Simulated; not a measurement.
# Te: the effect of target pressure

The system is Te.

```xyz
3
Lattice="4.4540 0.0000 0.0000 -2.2270 3.8573 0.0000 0.0000 0.0000 5.9240" Properties=species:S:1:pos:R:3 pbc="T T T"
Te    1.6279    2.8197    0.0000
Te   -0.5991    1.0376    3.9493
Te    1.1981    0.0000    1.9747
```

Alike in all runs:

* Program: an electronic-structure code
* Task: relaxation of cell and atoms
* Functional: PBEsol
* Potentials or basis: built-in PAW
* Cutoff: 420 eV (not typed: the program's choice for these potentials)
* k mesh: 7 × 7 × 5
* Occupations: fermi-dirac, width 0.05 eV
* Spin: no spin polarisation

Each run relaxes the cell or the atoms first.

| target pressure | relaxed volume (Å³/atom) | gap on the mesh (eV) |
| --- | --- | --- |
| 0 GPa | 32.09 | 0.46 |
| 2 GPa | 30.51 | 0.45 |
| 5 GPa | 28.83 | 0.31 |
| 10 GPa | 25.39 | none |
| 20 GPa | ? | ? |
| 30 GPa | 21.68 | none |

Task: What does the run with target pressure 20 GPa give?

Result: Relaxed volume 23.12 Å³/atom; gap on the mesh none.

Worked out: A parabola through the other rows of the relaxed volume, of slope -0.196 Å³/atom per GPa there, gives 22.08 Å³/atom, against the run's 23.12.

Caveats: the plane-wave basis is chosen anew once the cell has moved, so the energies of steps on either side of that aren't comparable; the PAW data sets come from PBE, with cores solved anew for the run's functional, which leaves a small shift of forces and pressure; the volume moved by over 15 % (some runs); odd divisions of the mesh miss points on the zone boundary, where band edges often lie, so the gap on the mesh can be too wide (some runs); spin-orbit coupling is left out, which moves the levels of the heavy elements (some runs).

A k mesh can miss the band edges.

A gap of «none» marks a metal or a gap under the smearing width.

Run times: 6 timed runs behind this (PBEsol cell relaxation; inputs of 3 atoms) took 33 to 86 s of wall time each (median 51 s), on 2 threads of Arm Neoverse V1. Launch command: `dft run input.yaml --threads 2 --pin off --max-ram 5632MiB --backend cpu --events-out ev --progress --plain --runs-dir out`. The hosts were shared, so the times are rough. The program was a development build.
